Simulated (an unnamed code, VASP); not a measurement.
# Two plane-wave programs on ZrO2

The input INCAR:

```
  PREC = Accurate
  ENCUT = 520
  EDIFF = 1E-7
  ISMEAR = -1
  SIGMA = 0.05
  LREAL = False
  LASPH = True
  NELM = 80
  ALGO = Normal
  ISIF = 2
  LWAVE = False
  LCHARG = False
  GGA = PE
  NBANDS = 60
```

The input KPOINTS:

```
Automatic mesh
0
Gamma
  5 5 5
```

Contents of POSCAR:

```
ZrO2
1.0
    5.3292184641      0.0000000000      0.0000000000
    0.0000000000      5.1346918586      0.0000000000
    0.0000000000      0.0000000000      5.1438102932
Zr O
4 8
Direct
    0.5300000000      0.7330000000      0.2500000000
    0.4700000000      0.2670000000      0.7500000000
    0.0300000000      0.2670000000      0.2500000000
    0.9700000000      0.7330000000      0.7500000000
    0.7290000000      0.4630000000      0.5000000000
    0.2710000000      0.5370000000      0.0000000000
    0.2290000000      0.5370000000      0.5000000000
    0.7710000000      0.4630000000      0.0000000000
    0.8610000000      0.9320000000      0.3940000000
    0.1390000000      0.0680000000      0.8940000000
    0.3610000000      0.0680000000      0.3940000000
    0.6390000000      0.9320000000      0.8940000000
```

Contents of input.yaml:

```yaml
crystal:
  lattice:
    - [5.3292184641, 0.0, 0.0]
    - [0.0, 5.1346918586, 0.0]
    - [0.0, 0.0, 5.1438102932]
  atoms:
    - { symbol: Zr, position: [0.53, 0.733, 0.25] }
    - { symbol: Zr, position: [0.47, 0.267, 0.75] }
    - { symbol: Zr, position: [0.03, 0.267, 0.25] }
    - { symbol: Zr, position: [0.97, 0.733, 0.75] }
    - { symbol: O, position: [0.729, 0.463, 0.5] }
    - { symbol: O, position: [0.271, 0.537, 0.0] }
    - { symbol: O, position: [0.229, 0.537, 0.5] }
    - { symbol: O, position: [0.771, 0.463, 0.0] }
    - { symbol: O, position: [0.861, 0.932, 0.394] }
    - { symbol: O, position: [0.139, 0.068, 0.894] }
    - { symbol: O, position: [0.361, 0.068, 0.394] }
    - { symbol: O, position: [0.639, 0.932, 0.894] }
hamiltonian:
  xc: pbe
  pseudopotentials: { kind: paw }
kpoints:
  mp_grid: { grid: [5, 5, 5] }
scf:
  occupations: { method: fermi_dirac, width: 0.05 }
output:
  forces: true
  stress: true
  eigenvalues: true
```

Change from the starting cell: volume scaled by 1.04.

Alike in both runs: task single point; functional PBE; k mesh 5 × 5 × 5; occupations fermi-dirac, width 0.05 eV; no spin polarisation.

```csv
,VASP,unnamed code
version,VASP 6.6.1,unnamed code
potentials or method,"VASP PAW PBE potentials, release 64 (Zr_sv, O)",unnamed-code PAW
plane-wave cutoff (eV),520,420
valence electrons in the cell,96,96
```

The unnamed code gave:

| Item | Value |
| --- | --- |
| gap on the k mesh at the Fermi level (eV) | 3.74 |
| least direct gap on the mesh (eV) | 3.92 |
| pressure (GPa) | -3.1 |
| largest component of the traceless stress (GPa) | 1.12 |
| rms of the force components (eV/Å) | 0.131 |

Problem. Which values does VASP return?

Solution. gap on the k mesh at the Fermi level (eV): 3.73; least direct gap on the mesh (eV): 3.91; pressure (GPa): -2.8; largest component of the traceless stress (GPa): 1.09; rms of the force components (eV/Å): 0.129.

Atom by atom the forces differ by 0.005 eV/Å (rms over components).

Caveats: an odd mesh through Γ misses points on the zone boundary, where band edges often lie (VASP); odd divisions of the mesh miss points on the zone boundary, where band edges often lie, so the gap on the mesh can be too wide (unnamed code); the pressure holds a Pulay correction of +0.7 GPa for the finite cutoff (unnamed code).

Time and hardware:

- unnamed code: 5.9 s of wall time on 4 threads of an Arm Neoverse V1, started by `dft run input.yaml --threads 4 --pin off --max-ram 11264MiB --backend cpu --events-out ev --progress --plain --runs-dir out`.

Each time is that of a single run on a host shared with other jobs, which can slow it. A run may also have computed things that aren't shown. The unnamed code was a development build.
